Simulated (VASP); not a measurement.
# CaF₂, band structure: which settings are enough?

CaF₂, Fm-3m (no. 225), 3 atoms in the cell. PBE; PAW potentials Ca_sv, F (PBE set). VASP 6.6.1.

Wanted: band energies at the path's corners within 0.1 eV; smallest gap over path and mesh within 0.05 eV.

What the run is for: bands; Route: KPOINTS_OPT.

Band energies at the path's corners: the two highest filled and two next bands alone, counted from the valence top.

POSCAR:
```
CaF2
1.0
    0.0000000000      2.7310000000      2.7310000000
    2.7310000000      0.0000000000      2.7310000000
    2.7310000000      2.7310000000      0.0000000000
Ca F
1 2
Direct
    0.0000000000      0.0000000000      0.0000000000
    0.7500000000      0.7500000000      0.7500000000
    0.2500000000      0.2500000000      0.2500000000
```

The series start from Plane-wave cutoff (eV): 460; k-point mesh: 6 × 6 × 6; Electronic threshold (eV): 1e-6; Precision mode (PREC): Accurate; Bands in all (NBANDS): 25; Aspherical gradient terms in the spheres (LASPH): yes. Each series keeps the choices made before it, and each single choice may use up half of a tolerance.

## Plane-wave cutoff (eV)

| Plane-wave cutoff (eV) | Band energies at the path's corners, largest deviation (eV) | Smallest gap over path and mesh (eV) | Time (s) |
|---|---|---|---|
| 320 | 0.10 | 7.362 | 24 |
| 400 | 0.03 | 7.311 | 41 |
| 460 | 0.00 | 7.282 | 42 |
| 520 | 0.00 | 7.277 | 49 |
| 640 (reference) | 0.00 | 7.281 | 53 |

## k-point mesh

| k-point mesh | Band energies at the path's corners, largest deviation (eV) | Smallest gap over path and mesh (eV) | Time (s) |
|---|---|---|---|
| 2 × 2 × 2 | 0.03 | 7.265 | 37 |
| 3 × 3 × 3 | 0.00 | 7.282 | 35 |
| 4 × 4 × 4 | 0.00 | 7.282 | 37 |
| 5 × 5 × 5 | 0.00 | 7.282 | 37 |
| 6 × 6 × 6 | 0.00 | 7.282 | 42 |
| 7 × 7 × 7 | 0.00 | 7.282 | 41 |
| 9 × 9 × 9 (reference) | 0.00 | 7.282 | 49 |

## Electronic threshold (eV)

| Electronic threshold (eV) | Band energies at the path's corners, largest deviation (eV) | Smallest gap over path and mesh (eV) | Time (s) |
|---|---|---|---|
| 0.0001 | 0.00 | 7.262 | 14 |
| 1e-5 | 0.00 | 7.262 | 13 |
| 1e-6 | 0.00 | 7.265 | 17 |
| 1e-7 (reference) | 0.00 | 7.266 | 18 |

## Precision mode (PREC)

| Precision mode (PREC) | Band energies at the path's corners, largest deviation (eV) | Smallest gap over path and mesh (eV) | Time (s) |
|---|---|---|---|
| SingleN | 0.02 | 7.246 | 6.9 |
| Normal | 0.00 | 7.262 | 7.1 |
| Accurate (reference) | 0.00 | 7.262 | 14 |

## Bands in all (NBANDS)

| Bands in all (NBANDS) | Band energies at the path's corners, largest deviation (eV) | Smallest gap over path and mesh (eV) | Time (s) |
|---|---|---|---|
| 14 | 0.07 | 7.247 | 4.5 |
| 15 | 0.02 | 7.247 | 4.6 |
| 16 | 0.00 | 7.247 | 5.1 |
| 18 | 0.00 | 7.247 | 5.6 |
| 25 | 0.00 | 7.246 | 6.9 |
| 35 (reference) | 0.00 | 7.246 | 9.2 |

## Aspherical gradient terms in the spheres (LASPH)

| Aspherical gradient terms in the spheres (LASPH) | Band energies at the path's corners, largest deviation (eV) | Smallest gap over path and mesh (eV) | Time (s) |
|---|---|---|---|
| yes | 0.00 | 7.247 | 4.6 |
| no | 0.00 | 7.247 | 4.1 |

## Question

The rows run from the loosest to the tightest (no order: aspherical gradient terms in the spheres). For each series: choose the loosest value from which every tighter one stays within half of the tolerance; where there is no order, keep the first row unless others stay within half of the tolerance and take at least 30 % less time, and then take the fastest.

## Answer

- Plane-wave cutoff (eV): 460
- k-point mesh: 2 × 2 × 2
- Electronic threshold (eV): 0.0001
- Precision mode (PREC): SingleN
- Bands in all (NBANDS): 15
- Aspherical gradient terms in the spheres (LASPH): yes

- Bands in all (NBANDS): all of these runs have EDIFF = 0.0001, as chosen above, so part of the differences may be unfinished self-consistency or another electronic state.

## All choices together

| Input | Band energies at the path's corners, largest deviation (eV) | Smallest gap over path and mesh (eV) | Time (s) |
|---|---|---|---|
| the program's defaults (naive) | 0.03 | 7.309 | 14 |
| chosen settings | 0.03 | 7.247 | 4.6 |
| reference settings throughout | 0.00 | 7.281 | 208 |

The tolerance is met.

## The input

INCAR:
```
ALGO = Normal ; EDIFF = 1E-4
EFERMI = MIDGAP ; ENCUT = 460
GGA = PE ; GGA_COMPAT = False
ISMEAR = 0 ; LASPH = True
LCHARG = False ; LREAL = False
LWAVE = False ; NBANDS = 15
NELM = 120 ; PREC = SingleN
SIGMA = 0.03
```

KPOINTS:
```
Automatic mesh
0
Gamma
  2 2 2
  0 0 0
```

KPOINTS_OPT:
```
path GXWKGLUWLK,UX
5
line-mode
reciprocal
 0.0000000000  0.0000000000  0.0000000000  G
 0.5000000000  0.0000000000  0.5000000000  X

 0.5000000000  0.0000000000  0.5000000000  X
 0.5000000000  0.2500000000  0.7500000000  W

 0.5000000000  0.2500000000  0.7500000000  W
 0.3750000000  0.3750000000  0.7500000000  K

 0.3750000000  0.3750000000  0.7500000000  K
 0.0000000000  0.0000000000  0.0000000000  G

 0.0000000000  0.0000000000  0.0000000000  G
 0.5000000000  0.5000000000  0.5000000000  L

 0.5000000000  0.5000000000  0.5000000000  L
 0.6250000000  0.2500000000  0.6250000000  U

 0.6250000000  0.2500000000  0.6250000000  U
 0.5000000000  0.2500000000  0.7500000000  W

 0.5000000000  0.2500000000  0.7500000000  W
 0.5000000000  0.5000000000  0.5000000000  L

 0.5000000000  0.5000000000  0.5000000000  L
 0.3750000000  0.3750000000  0.7500000000  K

 0.6250000000  0.2500000000  0.6250000000  U
 0.5000000000  0.0000000000  0.5000000000  X
```

Commands:
```
cat potpaw_PBE.64/Ca_sv/POTCAR potpaw_PBE.64/F/POTCAR > POTCAR
mpirun -np 1 vasp_std > vasp.out
```

The naive input happens to agree within the tolerance here, in 14 s.

Limits: PBE gaps are mostly well below measured ones; 5 points a segment give these numbers, but are too few to draw the bands.

The chosen input took VASP 6.6.1 4.6 s on 1 core (AMD EPYC 9R45 (Zen 5)), a shared host.

## An input that fails: tetrahedra on too few k points

VASP's message: IBZKPT: tetrahedron method fails for NKPT<4. NKPT = 1.

k mesh: 6 × 6 × 6 becomes 1 × 1 × 1.

Changes against the starting input:
```
- ISMEAR = 0
- NELM = 120
+ ISMEAR = -5
+ NELM = 54
```
